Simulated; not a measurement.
## CdNi$_{3}$N: settings compared

The command:

```bash
dft run input.yaml --threads 1 --pin off --max-ram 2560MiB --backend cpu --events-out ev --progress --plain --runs-dir out
```

Input:

```yaml
crystal:
  lattice:
    - [3.866203, 0.0, 0.0]
    - [0.0, 3.866203, 0.0]
    - [0.0, 0.0, 3.866203]
  atoms:
    - { symbol: Cd, position: [0.0, 0.0, 0.0] }
    - { symbol: Ni, position: [0.0, 0.5, 0.5] }
    - { symbol: Ni, position: [0.5, 0.0, 0.5] }
    - { symbol: Ni, position: [0.5, 0.5, 0.0] }
    - { symbol: "N", position: [0.5, 0.5, 0.5] }
  symmetry: { tolerance: 0.0003 }
kpoints:
  mp_grid: { grid: [5, 5, 5], shift: [0, 0, 0] }
magnetization:
  spin_polarized: false
scf:
  occupations: { method: fermi_dirac }
hamiltonian:
  pseudopotentials: { kind: paw }
  xc: pbe
basis:
  ecutwfc: 420
output:
  forces: true
  stress: true
  eigenvalues: true
```

Origin of the cell: a database entry, scaled a little.

The smearing width isn't typed, so it takes its default of 0.1 eV.

Output of this run (shortened):

```
SCF iter   1: F=—  HF=-26157.958244 eV  Δρ=3.26e-3  dr2=4.56e-3  defer=4
SCF iter   2: F=—  HF=-26157.958085 eV  Δρ=1.69e-3  dr2=1.59e-3  defer=5
SCF iter   3: F=—  HF=-26157.957909 eV  Δρ=4.94e-4  dr2=1.06e-4  defer=5
SCF iter   4: F=—  HF=-26157.957883 eV  Δρ=2.00e-4  dr2=2.77e-5  defer=5
SCF iter   5: F=—  HF=-26157.957997 eV  Δρ=6.57e-5  dr2=2.67e-6  defer=5
SCF iter   6: F=—  HF=-26157.957996 eV  Δρ=1.71e-5  dr2=2.19e-7  defer=5
SCF iter   7: F=-26157.957996 eV  HF=-26157.957996 eV  Δρ=6.46e-6  dr2=1.54e-8
SCF 1 converged in 7 iterations: F = -26157.957996 eV  dr2 = 1.54e-8
SCF converged after 7 iterations
Free energy (F): -26157.957996 eV
Harris-Foulkes:  -26157.957996 eV  (|F-HF|=8.04e-9)
Internal energy: -26157.846562 eV  (E = F + TS)
E sigma→0 (E₀):  -26157.902279 eV
Entropy (-TS):   -0.111435 eV (-22.287 meV/atom)
Fermi energy:    17.128569 eV
--- Per-component energies (eV) ---
  E_band       = -1208.888319
  E_kinetic    = 1484.848496
  E_local      = -13713.606074  (includes V_loc(G=0)·N_el)
  E_nonlocal   = 2000.716363
  E_hartree    = 5900.204511
  E_xc         = -490.359947
  E_vxc        = -625.137012  (∫ρ·V_xc dr)
  E_paw        = -9111.092091  (= ΣΔE_a)
  E_vpaw       = -2156.109815  (= ΣTr[D̂ρ^β])
  E_aug_tail   = 0.001778  (compensation charges beyond the density's cutoff)
  E_ewald      = -12228.559598
  E_smearing   = -0.111435  (= −TS)
  Σ components = -26157.957996   (vs F -26157.957996, Δ=0.00e0)
--- Forces (eV/Å), atoms counted from 1 ---
  atom   1  Cd     0.000000    -0.000000    -0.000000
  atom   2  Ni     0.000000    -0.000000     0.000000
  atom   3  Ni     0.000000    -0.000000    -0.000000
  atom   4  Ni     0.000000    -0.000000     0.000000
  atom   5  N      0.000000     0.000000    -0.000000
  max |Σ_I F_I| component: 0.0 eV/Å
--- Stress (GPa, compression-positive) ---
       -1.177714      -0.000000       0.000000
       -0.000000      -1.177714       0.000000
        0.000000       0.000000      -1.177714
  P = ⅓ Tr σ = -1.1777 GPa (-11.777 kbar)
```

The same input was run again with these changes:

1. `hamiltonian.pseudopotentials` { kind: paw } → { kind: nc }
2. `kpoints.mp_grid.grid` [5, 5, 5] → [8, 8, 8]; `hamiltonian.xc` pbe → pbesol
3. `scf.mixing.preconditioner` default → kerker_dos
4. `scf.max_iter` default → 1

```csv
run,end,SCF iterations,P (GPa),max force component (eV/Å),moment (μB),ΔE(σ→0) (meV/atom)
base,converged,7,-1.18,0.000,–,0
1,converged,11,39.53,0.000,–,–
2,converged,8,-9.80,0.000,–,–
3,converged,8,-1.18,0.000,–,0.00
4,SCF not converged,1,–,–,–,–
```

Energies are compared only where functional, datasets, charge and starting cell are the same.

Caveats of the base run: no spin polarisation, so a magnetic state may lie lower; the k mesh is coarse if the cell is a metal.

Run 1: the cutoff lies below the datasets' advice.

Time of the base run: 1.8 s on 1 thread of Arm Neoverse V2 (shared host), peak memory 0.32 GiB, from the program's own first density.
